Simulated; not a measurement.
## 23Na nuclear quadrupole resonance in NaP5

Cell: a Materials Project structure (computed, not necessarily an observed phase), atoms as given.

Space group Pnma (No. 62); a = 10.9935, b = 6.5287, c = 7.0071 Å.

| site | Wyckoff | site symmetry | x | y | z |
| --- | --- | --- | --- | --- | --- |
| Na | 4c | .m. | 0.4258 | 0.2500 | 0.0930 |
| P5 | 8d | 1 | 0.0823 | 0.0127 | 0.0922 |
| P13 | 4c | .m. | 0.1409 | 0.2500 | 0.6331 |
| P17 | 4c | .m. | 0.3108 | 0.2500 | 0.4797 |
| P21 | 4c | .m. | 0.6858 | 0.2500 | 0.5651 |

One atom of each set is listed.

Computed with an electronic-structure code: DFT, PBE, plane waves and PAW, scalar-relativistic, 420 eV cutoff, Γ-centred 3×5×5 k-points, Fermi–Dirac smearing 0.05 eV.

23Na: I = 3/2, Q = 104.0 mb (year-2017 value). Static lattice, zero field.

Problem. At which frequencies do the 23Na NQR lines lie?

Solution. For I = 3/2 there is one line, ν = (|C_Q|/2)(1 + η²/3)^½.

| site | atoms | V_zz (10²¹ V/m²) | C_Q (MHz) | η | line frequencies (MHz) |
| --- | --- | --- | --- | --- | --- |
| Na | 4 | -0.67 | -1.69 | 0.17 | 0.851 |

The largest force is 0.4 eV/Å, so the atoms aren't at the calculated equilibrium and relaxing them would move these values.

Hardware: 1 thread of Arm Neoverse V2 (aarch64; 8 cores open to the job, memory cap 2.5 GiB, no GPU), a shared host with a load of 0.6 a core. Wall time 88 s, CPU time 89 s, peak memory 0.98 GiB.
